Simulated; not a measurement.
NMR crystallography of Cu2O with Li replacing Cu: given against relaxed positions

Start: a supercell of Cu2O (cuprite type, Pn-3m) built from a structure deposited in the COD (the entry's cell lengths or inner coordinates differ somewhat from later room-temperature determinations), with all atoms left at the host's positions.

Space group R-3m:H (No. 166); a = 12.0491, c = 14.7571 Å, γ = 120.00°.

```csv
site,Wyckoff,site symmetry,x,y,z
Li,3a,-3m,0.0000,0.0000,0.0000
Cu2,9d,.2/m,0.8333,0.6667,0.1667
Cu4,9e,.2/m,0.6667,0.8333,0.3333
Cu8,3b,-3m,0.0000,0.0000,0.5000
Cu9,18h,.m,0.8333,0.9167,0.1667
Cu10,18f,.2,0.6667,0.5833,0.3333
Cu13,18h,.m,0.1667,0.0833,0.3333
Cu14,18g,.2,0.0000,0.7500,0.5000
O33,6c,3m,0.0000,0.0000,0.8750
O34,18h,.m,0.8333,0.6667,0.0417
O36,18h,.m,0.6667,0.8333,0.2083
O40,6c,3m,0.0000,0.0000,0.3750
```

One atom of each set is listed; the run and its k-mesh use a cell of 48 atoms with edges of 8.52, 8.52, 8.52 Å.

Level of theory: DFT, PBE, plane waves and PAW, scalar-relativistic, 420 eV cutoff, Γ-centred 2×2×2 k-points, Fermi–Dirac smearing 0.01 eV.

The largest force at the start is 0.34 eV/Å. Relaxing the ions at fixed cell moves them by 0.072 Å at most (atom 33, O) and 0.031 Å rms.

| site | moved (Å) | first shell before | first shell after | V_zz before (10²¹ V/m²) | η before |
| --- | --- | --- | --- | --- | --- |
| Li | 0.000 | 2 O at 1.84 Å, angle 180° | 2 O at 1.77 Å, angle 180° | -0.52 | 0.00 |
| Cu2 | 0.000 | 2 O at 1.84 Å, angle 180° | 2 O at 1.85 Å, angle 180° | -5.57 | 0.05 |
| Cu4 | 0.000 | 2 O at 1.84 Å, angle 180° | 2 O at 1.85 Å, angle 180° | -5.44 | 0.05 |
| Cu9 | 0.035 | 2 O at 1.84 Å, angle 180° | 2 O at 1.84–1.85 Å, angle 177° | -5.59 | 0.03 |
| Cu10 | 0.063 | 2 O at 1.84 Å, angle 180° | 2 O at 1.84 Å, angle 176° | -5.18 | 0.30 |
| Cu14 | 0.014 | 2 O at 1.84 Å, angle 180° | 2 O at 1.85 Å, angle 180° | -5.40 | 0.03 |
| O33 | 0.072 | 3 Cu at 1.84 Å, 1 Li at 1.84 Å | 1 Li at 1.77 Å, 3 Cu at 1.84 Å | -5.32 | 0.00 |
| O34 | 0.006 | 4 Cu at 1.84 Å | 4 Cu at 1.84–1.85 Å | 0.40 | 0.35 |
| O36 | 0.024 | 4 Cu at 1.84 Å | 4 Cu at 1.85 Å | -0.16 | 0.00 |
| O40 | 0.003 | 4 Cu at 1.84 Å | 4 Cu at 1.84 Å | -0.10 | 0.00 |

Q: How do the gradients change?

A: 

```json
{"site": "Li", "V_zz after": "-0.56", "η after": "0.00", "change of V_zz": "-0.04"}
{"site": "Cu2", "V_zz after": "-5.42", "η after": "0.13", "change of V_zz": "+0.15"}
{"site": "Cu4", "V_zz after": "-5.34", "η after": "0.03", "change of V_zz": "+0.10"}
{"site": "Cu9", "V_zz after": "-5.52", "η after": "0.01", "change of V_zz": "+0.07"}
{"site": "Cu10", "V_zz after": "-5.25", "η after": "0.19", "change of V_zz": "-0.07"}
{"site": "Cu14", "V_zz after": "-5.22", "η after": "0.00", "change of V_zz": "+0.18"}
{"site": "O33", "V_zz after": "-4.62", "η after": "0.00", "change of V_zz": "+0.70"}
{"site": "O34", "V_zz after": "0.42", "η after": "0.58", "change of V_zz": "–"}
{"site": "O36", "V_zz after": "-0.040", "η after": "0.91", "change of V_zz": "–"}
{"site": "O40", "V_zz after": "-0.17", "η after": "0.00", "change of V_zz": "-0.07"}
```

The largest change of V_zz along a kept axis is on O33, from -5.32 to -4.62. In per cent, |V_zz| changes by +6 on Li, -3 to +1 on Cu, -13 on O (all sites that start above 0.5). On O34, O36 the largest principal value lies along another axis in the second run, so the two V_zz can't be compared directly. The table leaves out 2 of the 12 sites, with |V_zz| up to 5.48; their tensors move by 0.04 at most along any direction. The statements above cover all sites. The host's own positions weren't relaxed first, so part of the change far from the defect can be the host's relaxation.

The defect repeats with the cell of 48 atoms, so it feels its images: sites between two images don't show the values beside a lone defect, and zeros or small values of η there can come from the images' arrangement. Cu carries a gradient in the pure host already, so the values there aren't the defect's effect alone. Semilocal functionals underestimate gradients at Cu(I) with two or three neighbours, in Cu₂O by a fifth to nearly a half. With these PAW files V_zz is typically within 2 to 3 % of all-electron values, but misses above 10 % occur on Li. With a gap of 0.6 eV on this mesh, small gradients can still move by 0.1 × 10²¹ V/m² or more as the k-mesh gets denser.
Before: The neighbours have not yet relaxed around the defect (largest force 0.34 eV/Å), so a real crystal will differ.
After: The relaxation keeps the site symmetry -3m of the start, so the impurity can't leave its site, and an angle of 180° at it is imposed, not found; a start off the site could end lower.

Time and hardware: of two timed runs behind this (inputs of 48 atoms), the shorter took 51 s of wall time and the longer 2 min, on 4 threads of Arm Neoverse V2. Launch command: `dft run input.yaml --threads 4 --pin off --max-ram 8192MiB --backend cpu --events-out ev --progress --plain --runs-dir out`. The machines were shared, and the program was a development build.
